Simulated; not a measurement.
Input for the program (plane-wave DFT, PAW):

```yaml
crystal:
  lattice:
    - [3.2024995627, 0.0, 0.0]
    - [0.0, 3.2024995627, 0.0]
    - [0.0, 0.0, 26.6448902235]
  atoms:
    - { symbol: Si, position: [0.0, 0.0, 0.3190105093] }
    - { symbol: W, position: [0.5, 0.5, 0.3675568523] }
    - { symbol: Si, position: [0.0, 0.0, 0.4161031953] }
    - { symbol: Si, position: [0.5, 0.5, 0.4635258146] }
    - { symbol: W, position: [0.0, 0.0, 0.5117744673] }
    - { symbol: Si, position: [0.5, 0.5, 0.5589507024] }
    - { symbol: C, position: [0.5, 0.5, 0.6310095469] }
    - { symbol: O, position: [0.5, 0.5, 0.6741697923] }
basis:
  ecutwfc: 420
kpoints:
  mp_grid: { grid: [9, 9, 1] }
hamiltonian:
  xc: pbesol
scf:
  occupations: { method: gaussian, width: 0.1 }
output:
  forces: true
  eigenvalues: true
  write_density: true
  write_potential: true
  elf: true
  volumetric_format: npy
relax:
  adjacent_minimum: "off"
  f_tol: 0.03
  max_steps: 70
  constraints: [{ sites: [0, 1, 2] }]
efield:
  axis: 3
  dipole_correction: true
  ramp_width: 0.04
```

Run as
```bash
dft run input.yaml --threads 1 --pin off --max-ram 2560MiB --backend cpu --events-out ev --progress --plain --runs-dir out
```

Computed with DFT PBEsol, scalar-relativistic, plane waves, PAW.

From the run's log, abridged (iterations and final results):

```
SCF iter   1: F=—  HF=-23804.611738 eV  |F-HF|=—  |Δ(HF+E_count)|=         —  Δρ=6.57e-3  dr2=7.35e-1  ethr=1.77e-3  p=-0.007 e·Å  D=-4.37e-3 V/Å  ΔV_dip=0.12 eV  dr2_dipole=5.26e-3  V_vac-E_F(+/−)=5.31/5.20 eV  ⟨swp⟩=10.7  Hψ=3357  notcnv=0
efield: sawtooth ramp at fractional position 0.9766 (placed from the atoms, in the widest stretch of the axis that holds none; the zero of the levels goes with the place), width 0.0400; the density the first Hamiltonian is built on has a dipole p = -0.007 e·Å; the dipole correction subtracts the counter field D = -4.37e-3 V/Å, which shifts the + side's vacuum level by +0.12 eV against the − side's; the planar-averaged density in the ramp window peaks in size at 1.7e-5 e/Å³
SCF iter   2: F=—  HF=-23804.669061 eV  |F-HF|=—  |Δ(HF+E_count)|=   5.73e-2  Δρ=8.64e-3  dr2=2.31e0  ethr=1.36e-3  p=0.010 e·Å  D=6.51e-3 V/Å  ΔV_dip=-0.17 eV  dr2_dipole=3.15e-1  V_vac-E_F(+/−)=4.31/4.48 eV  ⟨swp⟩=3.1  Hψ=847  notcnv=0  defer=35  recentre
SCF iter   3: F=—  HF=-23804.572495 eV  |F-HF|=—  |Δ(HF+E_count)|=   9.66e-2  Δρ=2.81e-3  dr2=8.26e-2  ethr=1.36e-3  p=-0.011 e·Å  D=-7.46e-3 V/Å  ΔV_dip=0.20 eV  dr2_dipole=2.25e-3  V_vac-E_F(+/−)=4.98/4.79 eV  ⟨swp⟩=2.9  Hψ=778  notcnv=0  defer=2
SCF iter   4: F=—  HF=-23804.569880 eV  |F-HF|=—  |Δ(HF+E_count)|=   2.61e-3  Δρ=5.56e-4  dr2=5.55e-3  ethr=1.53e-4  p=-0.007 e·Å  D=-4.96e-3 V/Å  ΔV_dip=0.13 eV  dr2_dipole=2.75e-5  V_vac-E_F(+/−)=4.73/4.60 eV  ⟨swp⟩=1.3  Hψ=582  notcnv=0  defer=15
SCF iter   5: F=—  HF=-23804.569718 eV  |F-HF|=—  |Δ(HF+E_count)|=   1.62e-4  Δρ=1.60e-4  dr2=1.98e-4  ethr=1.03e-5  p=-0.008 e·Å  D=-5.29e-3 V/Å  ΔV_dip=0.14 eV  dr2_dipole=3.18e-5  V_vac-E_F(+/−)=4.70/4.56 eV  ⟨swp⟩=2.1  Hψ=658  notcnv=0  defer=21
SCF iter   6: F=—  HF=-23804.569744 eV  |F-HF|=—  |Δ(HF+E_count)|=   2.61e-5  Δρ=6.83e-5  dr2=2.77e-5  ethr=3.66e-7  p=-0.008 e·Å  D=-5.20e-3 V/Å  ΔV_dip=0.14 eV  dr2_dipole=3.45e-6  V_vac-E_F(+/−)=4.69/4.55 eV  ⟨swp⟩=3.0  Hψ=890  notcnv=0  defer=21
SCF iter   7: F=-23804.569748 eV  HF=-23804.569749 eV  |F-HF|=1.49e-6  |Δ(HF+E_count)|=   5.00e-6  Δρ=2.13e-5  dr2=2.60e-6  ethr=4.17e-8  p=-0.008 e·Å  D=-5.20e-3 V/Å  ΔV_dip=0.14 eV  dr2_dipole=1.67e-8  V_vac-E_F(+/−)=4.69/4.55 eV  ⟨swp⟩=23.5  Hψ=6474  notcnv=0
SCF 1 converged in 7 iterations: F = -23804.569748 eV  dr2 = 2.60e-6
relax step   1: F+E_penalty+E_count = -23804.56974766 eV  Δ(F+E_penalty+E_count) = +0.000e0 eV  max|allowed force component| = 1.658e0 eV/Å  Δτ_max = 0.0000 Å  (7 SCF iters, dr2 threshold 2.25e-5 eV, accepted)
Initial density: handed on by an earlier stage of this run
Initial wavefunctions: those handed on with the density
SCF iter   1: F=—  HF=-23804.645927 eV  |F-HF|=—  |Δ(HF+E_count)|=         —  Δρ=5.12e-3  dr2=3.29e-1  ethr=6.02e-4  p=-0.008 e·Å  D=-5.20e-3 V/Å  ΔV_dip=0.14 eV  dr2_dipole=9.19e-2  V_vac-E_F(+/−)=4.70/4.56 eV  ⟨swp⟩=1.3  Hψ=1894  notcnv=0  defer=32
efield: sawtooth ramp at fractional position 0.9766 (handed on by an earlier solve), width 0.0400; the density the first Hamiltonian is built on has a dipole p = -0.008 e·Å; the dipole correction subtracts the counter field D = -5.20e-3 V/Å, which shifts the + side's vacuum level by +0.14 eV against the − side's; the planar-averaged density in the ramp window peaks in size at 1.0e-6 e/Å³
SCF iter   2: F=—  HF=-23804.638329 eV  |F-HF|=—  |Δ(HF+E_count)|=   7.60e-3  Δρ=2.84e-3  dr2=1.67e-1  ethr=6.02e-4  p=-0.020 e·Å  D=-1.30e-2 V/Å  ΔV_dip=0.35 eV  dr2_dipole=1.85e-2  V_vac-E_F(+/−)=4.91/4.56 eV  ⟨swp⟩=2.7  Hψ=826  notcnv=0  defer=32
SCF iter   3: F=—  HF=-23804.624321 eV  |F-HF|=—  |Δ(HF+E_count)|=   1.40e-2  Δρ=1.68e-3  dr2=1.63e-2  ethr=3.10e-4  p=-0.021 e·Å  D=-1.36e-2 V/Å  ΔV_dip=0.36 eV  dr2_dipole=6.40e-4  V_vac-E_F(+/−)=4.91/4.55 eV  ⟨swp⟩=2.3  Hψ=883  notcnv=0  defer=32
SCF iter   4: F=—  HF=-23804.622206 eV  |F-HF|=—  |Δ(HF+E_count)|=   2.12e-3  Δρ=7.74e-4  dr2=8.96e-3  ethr=3.01e-5  p=-0.013 e·Å  D=-8.54e-3 V/Å  ΔV_dip=0.23 eV  dr2_dipole=3.54e-3  V_vac-E_F(+/−)=4.78/4.55 eV  ⟨swp⟩=2.0  Hψ=783  notcnv=0  defer=32
SCF iter   5: F=—  HF=-23804.621684 eV  |F-HF|=—  |Δ(HF+E_count)|=   5.22e-4  Δρ=1.56e-4  dr2=2.67e-4  ethr=1.66e-5  p=-0.016 e·Å  D=-1.06e-2 V/Å  ΔV_dip=0.28 eV  dr2_dipole=1.02e-4  V_vac-E_F(+/−)=4.83/4.55 eV  ⟨swp⟩=1.1  Hψ=492  notcnv=0  defer=32
SCF iter   6: F=-23804.621680 eV  HF=-23804.621708 eV  |F-HF|=2.88e-5  |Δ(HF+E_count)|=   2.46e-5  Δρ=7.37e-5  dr2=3.34e-5  ethr=1.85e-7  p=-0.016 e·Å  D=-1.08e-2 V/Å  ΔV_dip=0.29 eV  dr2_dipole=1.09e-6  V_vac-E_F(+/−)=4.84/4.55 eV  ⟨swp⟩=24.8  Hψ=6512  notcnv=0
SCF 2 converged in 6 iterations: F = -23804.621680 eV  dr2 = 3.34e-5
relax step   2: F+E_penalty+E_count = -23804.62167956 eV  Δ(F+E_penalty+E_count) = -5.193e-2 eV  max|allowed force component| = 7.708e-1 eV/Å  Δτ_max = 0.0531 Å  (6 SCF iters, dr2 threshold 1.00e-4 eV, accepted)
SCF iter   1: F=—  HF=-23804.649902 eV  |F-HF|=—  |Δ(HF+E_count)|=         —  Δρ=5.39e-3  dr2=4.48e-2  ethr=7.76e-5  p=-0.016 e·Å  D=-1.08e-2 V/Å  ΔV_dip=0.29 eV  dr2_dipole=4.26e-3  V_vac-E_F(+/−)=4.85/4.56 eV  ⟨swp⟩=1.9  Hψ=1893  notcnv=0  defer=30
efield: sawtooth ramp at fractional position 0.9766 (handed on by an earlier solve), width 0.0400; the density the first Hamiltonian is built on has a dipole p = -0.016 e·Å; the dipole correction subtracts the counter field D = -1.08e-2 V/Å, which shifts the + side's vacuum level by +0.29 eV against the − side's; the planar-averaged density in the ramp window peaks in size at 1.0e-6 e/Å³
SCF iter   2: F=—  HF=-23804.650834 eV  |F-HF|=—  |Δ(HF+E_count)|=   9.32e-4  Δρ=3.11e-3  dr2=7.48e-2  ethr=7.76e-5  p=-0.023 e·Å  D=-1.49e-2 V/Å  ΔV_dip=0.40 eV  dr2_dipole=1.06e-2  V_vac-E_F(+/−)=4.95/4.55 eV  ⟨swp⟩=2.0  Hψ=840  notcnv=0  defer=30
SCF iter   3: F=—  HF=-23804.643738 eV  |F-HF|=—  |Δ(HF+E_count)|=   7.10e-3  Δρ=1.40e-3  dr2=3.91e-2  ethr=7.76e-5  p=-0.016 e·Å  D=-1.08e-2 V/Å  ΔV_dip=0.29 eV  dr2_dipole=1.15e-2  V_vac-E_F(+/−)=4.84/4.56 eV  ⟨swp⟩=2.0  Hψ=829  notcnv=0  defer=30
SCF iter   4: F=—  HF=-23804.641697 eV  |F-HF|=—  |Δ(HF+E_count)|=   2.04e-3  Δρ=7.94e-4  dr2=4.65e-3  ethr=7.23e-5  p=-0.019 e·Å  D=-1.27e-2 V/Å  ΔV_dip=0.34 eV  dr2_dipole=6.52e-4  V_vac-E_F(+/−)=4.89/4.55 eV  ⟨swp⟩=1.0  Hψ=645  notcnv=0  defer=30
SCF iter   5: F=—  HF=-23804.641036 eV  |F-HF|=—  |Δ(HF+E_count)|=   6.61e-4  Δρ=1.85e-4  dr2=2.43e-4  ethr=8.62e-6  p=-0.020 e·Å  D=-1.29e-2 V/Å  ΔV_dip=0.34 eV  dr2_dipole=3.38e-5  V_vac-E_F(+/−)=4.90/4.55 eV  ⟨swp⟩=2.1  Hψ=664  notcnv=0  defer=30
SCF iter   6: F=-23804.640993 eV  HF=-23804.641002 eV  |F-HF|=9.40e-6  |Δ(HF+E_count)|=   3.37e-5  Δρ=5.23e-5  dr2=1.21e-5  ethr=6.88e-8  p=-0.020 e·Å  D=-1.31e-2 V/Å  ΔV_dip=0.35 eV  dr2_dipole=3.29e-8  V_vac-E_F(+/−)=4.90/4.55 eV  ⟨swp⟩=22.7  Hψ=6470  notcnv=0
SCF 3 converged in 6 iterations: F = -23804.640993 eV  dr2 = 1.21e-5
relax step   3: F+E_penalty+E_count = -23804.64099290 eV  Δ(F+E_penalty+E_count) = -1.931e-2 eV  max|allowed force component| = 1.135e-1 eV/Å  Δτ_max = 0.0484 Å  (6 SCF iters, dr2 threshold 3.71e-5 eV, accepted)
SCF iter   1: F=—  HF=-23804.641451 eV  |F-HF|=—  |Δ(HF+E_count)|=         —  Δρ=2.55e-4  dr2=6.73e-4  ethr=4.83e-6  p=-0.020 e·Å  D=-1.31e-2 V/Å  ΔV_dip=0.35 eV  dr2_dipole=5.72e-5  V_vac-E_F(+/−)=4.90/4.55 eV  ⟨swp⟩=2.1  Hψ=1049  notcnv=0  defer=1
efield: sawtooth ramp at fractional position 0.9766 (handed on by an earlier solve), width 0.0400; the density the first Hamiltonian is built on has a dipole p = -0.020 e·Å; the dipole correction subtracts the counter field D = -1.31e-2 V/Å, which shifts the + side's vacuum level by +0.35 eV against the − side's; the planar-averaged density in the ramp window peaks in size at 1.4e-6 e/Å³
SCF iter   2: F=—  HF=-23804.641450 eV  |F-HF|=—  |Δ(HF+E_count)|=   9.07e-7  Δρ=2.03e-4  dr2=6.30e-4  ethr=1.25e-6  p=-0.021 e·Å  D=-1.37e-2 V/Å  ΔV_dip=0.36 eV  dr2_dipole=4.64e-6  V_vac-E_F(+/−)=4.91/4.55 eV  ⟨swp⟩=3.3  Hψ=1017  notcnv=0  defer=1
SCF iter   3: F=—  HF=-23804.641346 eV  |F-HF|=—  |Δ(HF+E_count)|=   1.03e-4  Δρ=3.03e-5  dr2=8.21e-6  ethr=1.17e-6  p=-0.020 e·Å  D=-1.33e-2 V/Å  ΔV_dip=0.36 eV  dr2_dipole=5.36e-8  V_vac-E_F(+/−)=4.91/4.55 eV  ⟨swp⟩=2.0  Hψ=678  notcnv=0  defer=1
SCF iter   4: F=—  HF=-23804.641326 eV  |F-HF|=—  |Δ(HF+E_count)|=   1.99e-5  Δρ=1.74e-5  dr2=1.92e-6  ethr=1.52e-8  p=-0.020 e·Å  D=-1.34e-2 V/Å  ΔV_dip=0.36 eV  dr2_dipole=6.68e-7  V_vac-E_F(+/−)=4.91/4.55 eV  ⟨swp⟩=2.9  Hψ=922  notcnv=0  defer=1
SCF iter   5: F=—  HF=-23804.641326 eV  |F-HF|=—  |Δ(HF+E_count)|=   5.93e-8  Δρ=5.93e-6  dr2=2.28e-7  ethr=3.55e-9  p=-0.020 e·Å  D=-1.33e-2 V/Å  ΔV_dip=0.35 eV  dr2_dipole=2.19e-8  V_vac-E_F(+/−)=4.90/4.55 eV  ⟨swp⟩=2.0  Hψ=674  notcnv=0  defer=1
SCF iter   6: F=-23804.641327 eV  HF=-23804.641327 eV  |F-HF|=2.71e-8  |Δ(HF+E_count)|=   9.56e-8  Δρ=1.59e-6  dr2=1.67e-8  ethr=1.85e-10  p=-0.020 e·Å  D=-1.33e-2 V/Å  ΔV_dip=0.36 eV  dr2_dipole=2.15e-9  V_vac-E_F(+/−)=4.91/4.55 eV  ⟨swp⟩=18.2  Hψ=4756  notcnv=0
SCF 4 converged in 6 iterations: F = -23804.641327 eV  dr2 = 1.67e-8
relax step   4: F+E_penalty+E_count = -23804.64132662 eV  Δ(F+E_penalty+E_count) = -3.337e-4 eV  max|allowed force component| = 6.266e-3 eV/Å  Δτ_max = 0.0037 Å  (6 SCF iters, accepted)
WARN: The output density's exchange-correlation potential varies sharply where the density is thin. Do not read a vacuum level from v_tot or v_xc, or from such a field of the output density. On a cell that repeats whose density bears no net charge and no dipole along the vacuum's axis use v_es (v_loc + v_h of the components); under efield.dipole_correction with no amplitude use v_es + v_field, which holds any external_charges[].barrier, or the levels of the report's work_function block, which leave it out; under a non-zero efield.amplitude the vacuum is tilted and has no level; on a cell that repeats and bears such a dipole with no correction it is tilted too, and efield.dipole_correction wi ...
SCF converged after 6 iterations
Free energy (F): -23804.641327 eV
Harris-Foulkes:  -23804.641327 eV  (|F-HF|=2.71e-8)
Internal energy: -23804.628542 eV  (E = F + TS)
E sigma→0 (E₀):  -23804.634934 eV
Entropy (-TS):   -0.012785 eV (-1.598 meV/atom)
Fermi energy:    2.396977 eV
Dipole field:    D = -0.013279 V/Å  (p = -0.020054 e·Å, saw-weighted, corrected)
Work function:   Φ+ = 4.9045 eV   Φ− = 4.5506 eV
Levels:          The Fermi level and band energies are counted from a zero that moves with the ramp; work functions are not
--- Per-component energies (eV) ---
  E_band       = -867.072332
  E_kinetic    = 1334.091934
  E_local      = -46585.914545  (includes V_loc(G=0)·N_el)
  E_nonlocal   = 186.388031
  E_hartree    = 22662.845442
  E_xc         = -871.484888
  E_vxc        = -819.492802  (∫ρ·V_xc dr)
  E_paw        = -19115.786746  (= ΣΔE_a)
  E_vpaw       = -307.501792  (= ΣTr[D̂ρ^β])
  E_aug_tail   = 0.002321  (compensation charges beyond the density's cutoff)
  E_efield     = 0.000133  (sawtooth field / dipole correction)
  E_vefield    = -0.326574  (∫n·V_field dr)
  E_ewald      = 18584.603562
  E_core_change = 0.626215  (= ΣΔE_core)
  E_smearing   = -0.012785  (= −TS)
--- Forces (eV/Å), atoms counted from 1 ---
  atom   1  Si     0.00000000     0.00000000     0.30914186
  atom   2  W      0.00000000     0.00000000     0.03818784
  atom   3  Si     0.00000000     0.00000000    -0.34705469
  atom   4  Si     0.00000000     0.00000000     0.00238124
  atom   5  W      0.00000000     0.00000000    -0.00234528
  atom   6  Si     0.00000000     0.00000000    -0.00235206
  atom   7  C      0.00000000     0.00000000    -0.00421999
  atom   8  O      0.00000000     0.00000000     0.00626559
--- Band table (eV; the first three rows and the last of 15) ---
  k-point 0: bands = ["-71.2671", "-71.1941", "-35.5448", "-35.5448", "-35.5384", "-35.4965", "-35.4579", "-35.4579", "-22.2988", "-11.1679", "-9.9744", "-8.5045", "-7.0406", "-5.9528", "-4.5786", "-4.5786", "-3.4920", "-1.2493", "-1.0362", "-0.9316", "0.0763", "0.0763", "0.3051", "1.6252", "1.6252", "2.9886", "2.9886", "3.1580", "3.2049", "3.3336", "4.2605", "4.2605", "5.4197", "5.4197", "6.0852"]
  k-point 1: bands = ["-71.2662", "-71.1932", "-35.5720", "-35.5423", "-35.5353", "-35.4935", "-35.4848", "-35.4554", "-22.2872", "-10.9767", "-9.8548", "-8.3350", "-6.9553", "-5.8770", "-4.7208", "-4.5656", "-3.4434", "-1.6379", "-1.1245", "-0.9560", "-0.1688", "0.1736", "0.2293", "1.2891", "1.6324", "2.1478", "2.4245", "2.8296", "3.2790", "3.7967", "4.0989", "4.7699", "4.7941", "6.2764", "6.2896"]
  k-point 2: bands = ["-71.2638", "-71.1908", "-35.6400", "-35.5524", "-35.5359", "-35.5272", "-35.4860", "-35.4490", "-22.2577", "-10.4242", "-9.5456", "-7.8299", "-6.7405", "-5.6478", "-5.0691", "-4.5319", "-3.7264", "-2.5554", "-1.3605", "-1.2713", "-0.3496", "0.0693", "0.3432", "0.6997", "1.0556", "1.3964", "2.0923", "2.8424", "3.1142", "3.9868", "4.0057", "4.1976", "5.5627", "6.0319", "6.6919"]
  k-point 14: bands = ["-71.2517", "-71.1788", "-35.7346", "-35.7339", "-35.6465", "-35.6458", "-35.4897", "-35.4493", "-22.1117", "-8.5221", "-6.9277", "-6.7642", "-5.7706", "-5.5394", "-5.4952", "-4.6390", "-4.1944", "-3.0922", "-2.2869", "-1.7687", "-1.7330", "-1.5120", "-1.2585", "-0.0860", "0.3159", "0.7256", "2.1956", "2.7296", "2.8136", "3.3298", "4.3271", "5.2127", "5.4458", "5.5348", "6.0212"]
--- Relaxed structure (4 steps of the walk, 4 accepted, 0 SCFs on fresh bases) ---
  F+E_penalty+E_count = -23804.64132662 eV   max|allowed force component| = 6.266e-3 eV/Å
  atoms:
    - { symbol: Si, position: [0.0, 0.0, 0.3190105093] }
    - { symbol: W, position: [0.49999999, 0.49999999, 0.3675568523] }
    - { symbol: Si, position: [0.0, 0.0, 0.4161031953] }
    - { symbol: Si, position: [0.49999999, 0.49999999, 0.46277198] }
    - { symbol: W, position: [0.0, 0.0, 0.51298821] }
    - { symbol: Si, position: [0.49999999, 0.49999999, 0.55888763] }
    - { symbol: C, position: [0.49999999, 0.49999999, 0.62768386] }
    - { symbol: O, position: [0.49999999, 0.49999999, 0.67111060] }
```

The relaxation met its thresholds.

It took 86 s on 1 thread of AMD EPYC 7R43 64-Core Processor (Zen 3), on a shared host, peak memory 0.55 GiB.

Spin–orbit coupling is left out, which can shift energies with elements as heavy as these.